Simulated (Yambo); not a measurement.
# TlCl in Yambo: convergence with bands in self energy

TlCl:

```
Tl Cl
1.0
     3.83400    0.00000    0.00000
     0.00000    3.83400    0.00000
     0.00000    0.00000    3.83400
Tl Cl
1 1
Direct
  0.00000 0.00000 0.00000
  0.50000 0.50000 0.50000
```

* Program: Yambo 5.3.0
* Task: G0W0 quasiparticle levels
* Functional: PBEsol
* Potentials or basis: PseudoDojo 0.4 SR PBEsol stringent
* Cutoff: 1225 eV
* Density cutoff: 4898 eV
* k mesh: 4 × 4 × 4
* Occupations: fixed
* Spin: no spin polarisation
* k mesh of the self-consistent run: 8 × 8 × 8
* Random integration of the Coulomb term: yes
* Direction of the field or of q to 0: x + y + z
* Broadening: 0.1 eV
* States corrected: Γ and the k points of the band edges
* Frequency dependence of W: plasmon pole
* Terminator of the band sum in the self-energy: none
* Quasiparticle equation: linearised (Newton)
* Imaginary frequency of the plasmon-pole fit: 27.2114 eV
* Bands in the response: 134
* Bands in the self-energy: 34
* Cutoff of the response matrix: 15 Ry
* Cutoff of exchange and Vxc: 90 Ry
* Bands corrected (first, last): [14, 15]

These are the settings of the first run; the series varies bands in self energy, with any setting tied to it.

```tsv
bands in self energy	quasiparticle gap at the points computed (eV)
34	3.029
54	3.161
94	3.270
134	3.319
```

Against the tightest run, the quasiparticle gap at the points computed stays within 0.05 eV from 94 on. The tightest run that finished is the yardstick and may itself not be fully converged.

Caveat, for the tightest run too: this version prints the column dSc/dw multiplied by 27.2; spin-orbit coupling is left out, which as a rule narrows the gap of such compounds by several tenths of an eV.

Cost: 4 timed runs behind this (inputs of 2 atoms) needed 38 s to 2.2 min of wall time each, on one thread of Intel Xeon 6975P-C (Granite Rapids). The hosts were shared, so the times are rough. The ground-state runs before Yambo's aren't counted.
